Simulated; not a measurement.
# PIr2 under changes of volume

One of the cells (14.131 Å³/atom); the others are scaled copies at fixed shape and fractional positions:

```xyz
3
Lattice="0.0000 2.7675 2.7675 2.7675 0.0000 2.7675 2.7675 2.7675 0.0000" Properties=species:S:1:pos:R:3 pbc="T T T"
Ir    4.1513    4.1513    4.1513
Ir    1.3838    1.3838    1.3838
P     0.0000    0.0000    0.0000
```

```yaml
Program: an electronic-structure code
Functional: PBEsol
Potentials_or_basis: all-electron LAPW, scalar-relativistic
Cutoff: 288 eV (chosen from the basis error)
Basis_error_allowed: 0.001 eV/atom
k_mesh: 8 × 8 × 8
Occupations: fermi-dirac, width 0.05 eV
Spin: no spin polarisation
```

```csv
volume (Å³/atom),energy over the lowest point (meV/atom),pressure (GPa)
13.283,52.83,21.6
13.566,22.17,13.4
13.848,?,?
14.131,0.00,-0.3
14.414,5.63,-6.0
14.696,20.77,-11.0
14.979,44.35,-15.5
```

**Question.** What does the run at 13.848 Å³/atom give?

**Answer.** Energy over the lowest point 5.07 meV/atom; pressure 6.2 GPa.

Worked out: A Birch-Murnaghan fit of order 3 (a polynomial in V^(-2/3)) to the other rows has its minimum at 14.12 Å³/atom with B0 = V·E''(V) = 304 GPa and B' = 4.9. It gives 5.09 meV/atom at 13.848 Å³/atom, against the run's 5.07, and -dE/dV = 6.2 GPa, against 6.2.

Energies are extrapolated to zero smearing.

Cost: 7 timed runs behind this (PBEsol single point; inputs of 3 atoms) took 10 to 13 s of wall time each (median 11 s), on 2 threads of Arm Neoverse V2. Launch command: `dft run input.yaml --threads 2 --pin off --max-ram 8192MiB --backend cpu --events-out ev --progress --plain --runs-dir out`. The hosts were shared with other jobs. The program was a development build.
